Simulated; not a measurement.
## C: a prediction, then the measurements

The calculation used DFT PBE, scalar-relativistic, plane waves, PAW.

Cutoff 420 eV; k points 18×18×4 on the computed 8-atom cell (Γ-centred); Gaussian smearing, width 0.10 eV; no spin polarisation.

Relaxed structure:

```cif
data_structure
_symmetry_space_group_name_H-M 'P6_3/mmc'
_symmetry_Int_Tables_number 194
_cell_length_a 2.4665
_cell_length_b 2.4665
_cell_length_c 16.9506
_cell_angle_alpha 90.000
_cell_angle_beta 90.000
_cell_angle_gamma 120.000
_cell_volume 89.31
loop_
_atom_site_label
_atom_site_type_symbol
_atom_site_symmetry_multiplicity
_atom_site_Wyckoff_symbol
_atom_site_fract_x
_atom_site_fract_y
_atom_site_fract_z
_atom_site_occupancy
C1 C 4 f 0.33333 0.66667 0.50000 1
C2 C 2 b 0.00000 0.00000 0.25000 1
C3 C 2 c 0.33333 0.66667 0.25000 1
```

| Quantity | Value |
| --- | --- |
| Space group | P6_3/mmc (No. 194) |
| Volume per atom | 11.16 Å³ |
| Energy over the standard state (uncorrected) | +0.001 eV/atom |
| Kohn–Sham band gap | zero, with almost no states at the Fermi level |
| Density of states at the Fermi level | 0.0 states/eV per cell |
| Orbital (Löwdin) character within 0.5 eV of the Fermi level | C 2p 99 % |

The cell holds layers, chains or molecules and no dispersion correction was added, so their binding is poorly described.

**Against measurements.**

Measured lattice constant a of C: 2.464 Å (quoted in “The phonon dispersion of graphite by inelastic x-ray scattering”, 2007, arxiv:0705.2418). This calculation gives 2.467 Å (+0.1 %). The calculation is for 0 K without zero-point motion.

The cell was found from a structure generator's guess, not taken from experiment. Löwdin shares on free-atom orbitals overweight diffuse shells.

Wall-clock times with 8 atoms in the input, where recorded: PBE cell relaxation, 21 s; PBE single point, 70 s. They ran on one thread of Intel Xeon 6975P-C (Granite Rapids). Launch command: `dft run input.yaml --threads 1 --pin off --max-ram 2048MiB --backend cpu --events-out ev --progress --plain --runs-dir out`. This isn't a like-for-like benchmark. The hosts were shared, and the program was a development build.
